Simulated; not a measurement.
## SnBr₂, space group P-3m1: a charge-density difference against the sublattices, step by step

Computed with the Python package of the program (0.2.0).

The cells in order, each with its output:

**Cell 1**
```python
import warnings

import dft as az
import numpy as np
```

**Cell 2**
```python
vectors0 = np.array([
    [4.32980984, 0.0, 0.0],
    [-2.16490492, 3.74972531, 0.0],
    [0.0, 0.0, 6.55990546],
])
sites = [
    ("Sn", (0.0, 0.0, 0.5)),
    ("Br", (2 / 3, 1 / 3, 0.24499617)),
    ("Br", (1 / 3, 2 / 3, 0.75500383)),
]
```

**Cell 3**
```python
def crystal_on(cell):
    crystal = az.Crystal(lattice=az.Lattice.of(cell))
    for symbol, position in sites:
        crystal = crystal.atom(symbol, position)
    return crystal
```

**Cell 4**
```python
warnings.simplefilter("ignore", az.DeckWarning)
```

**Cell 5**
```python
# same cell, cutoff and mesh for the crystal and its parts
def solve(crystal):
    return (
        crystal.calculation()
        .occupations("methfessel_paxton", width=0.05)
        .scf(tolerance=1e-09)
        .functional("LDA")
        .basis(460, grid_basis="typed")
        .kpoints(6, 6, 4)
        .density()
        .run(threads=1)
    )


whole = solve(crystal_on(vectors0))
difference = whole.density().channels[0].density_e_per_ang3.copy()
binding = whole.report["free_energy_ev"]
for element in ["Sn", "Br"]:
    part = az.Crystal(lattice=az.Lattice.of(vectors0))
    for symbol, position in sites:
        if symbol == element:
            part = part.atom(symbol, position)
    alone = solve(part)
    difference -= alone.density().channels[0].density_e_per_ang3
    binding -= alone.report["free_energy_ev"]
    print(f"{element} sublattice: {alone.report['n_electrons']:g} electrons, {alone.report['n_iterations']} iterations")
```
Output:
```text
Sn sublattice: 14 electrons, 8 iterations
Br sublattice: 14 electrons, 9 iterations
```

**Cell 6**
```python
voxel = abs(np.linalg.det(vectors0)) / difference.size
print(f"energy of the crystal less its unpolarised sublattices: {binding / len(sites):.4f} eV/atom")
print(f"net charge of the difference {difference.sum() * voxel:.5f} e, charge rearranged {0.5 * np.abs(difference).sum() * voxel:.3f} e")
print(f"extremes {difference.min():.4f} and {difference.max():.4f} e/A^3")
for (symbol, position) in sites:
    index = tuple(int(round(p * n)) % n for p, n in zip(position, difference.shape))
    print(f"  change of the pseudo-density at the grid point nearest {symbol}: {difference[index]:+.4f} e/A^3")
```
Output:
```text
energy of the crystal less its unpolarised sublattices: -2.4805 eV/atom
net charge of the difference 0.00000 e, charge rearranged 0.489 e
extremes -0.0789 and 0.0631 e/A^3
  change of the pseudo-density at the grid point nearest Sn: -0.0789 e/A^3
  change of the pseudo-density at the grid point nearest Br: -0.0195 e/A^3
  change of the pseudo-density at the grid point nearest Br: -0.0195 e/A^3
```

Caveats:
- Grid values close to the nuclei reflect the PAW or pseudopotential construction, not the all-electron fields.
- The structure comes from a database of computed cells and needn't be a stable or known phase.
- Charge moved counts every rearrangement, bonding and polarisation too, and is no transfer between atoms; the bare sublattices are artificial references. Values near the nuclei depend on the potentials.
- It ran for 5.7 s on 1 thread of Arm Neoverse V2 (shared host), peak memory 0.41 GiB.
